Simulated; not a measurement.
# ZnCdTeSe under changes of volume

One of the cells (29.833 Å³/atom); the others are scaled copies at fixed shape and fractional positions:

```
CELL_PARAMETERS angstrom
2.18543 1.26176 7.21256
-2.18543 1.26176 7.21256
0.00000 -2.52352 7.21256
ATOMIC_POSITIONS crystal
Te 0.50669 0.50669 0.50669
Cd 0.11829 0.11829 0.11829
Se 0.99487 0.99487 0.99487
Zn 0.63015 0.63015 0.63015
```

The cell comes from a database or a generator and needn't be the stable form of this composition.

```yaml
Program: an electronic-structure code
Functional: PBE
Potentials_or_basis: built-in PAW
Cutoff: "420 eV (not typed: the program's choice for these potentials)"
k_mesh: 7 × 7 × 7
Occupations: fermi-dirac, width 0.05 eV
Spin: no spin polarisation
```

```csv
volume (Å³/atom),energy over the lowest point (meV/atom),pressure (GPa),largest force (eV/Å)
28.043,?,?,?
28.639,5.40,1.7,0.091
29.236,0.92,0.7,0.054
29.833,0.00,-0.2,0.035
30.429,2.24,-1.0,0.064
31.026,7.32,-1.7,0.091
31.623,14.92,-2.4,0.115
```

Question: What does the run at 28.043 Å³/atom give?

Answer: Energy over the lowest point 13.86 meV/atom; pressure 2.8 GPa; largest force 0.132 eV/Å.

Worked out: A Birch-Murnaghan fit of order 3 (a polynomial in V^(-2/3)) to the other rows has its minimum at 29.70 Å³/atom with B0 = V·E''(V) = 43 GPa and B' = 4.7 at fixed shape and positions, which overstates the stiffness. It gives 13.85 meV/atom at 28.043 Å³/atom, against the run's 13.86, and -dE/dV = 2.8 GPa, against 2.8.

Energies are extrapolated to zero smearing.

Run times: 7 timed runs behind this (PBE single point; inputs of 4 atoms) took 10 to 19 s of wall time each (median 11 s), on 2 threads of Intel Xeon at 2.7 GHz. Launch command: `dft run input.yaml --threads 2 --pin off --max-ram 5120MiB --backend cpu --events-out ev --progress --plain --runs-dir out`. The hosts were shared, so the times are rough. The program was a development build.
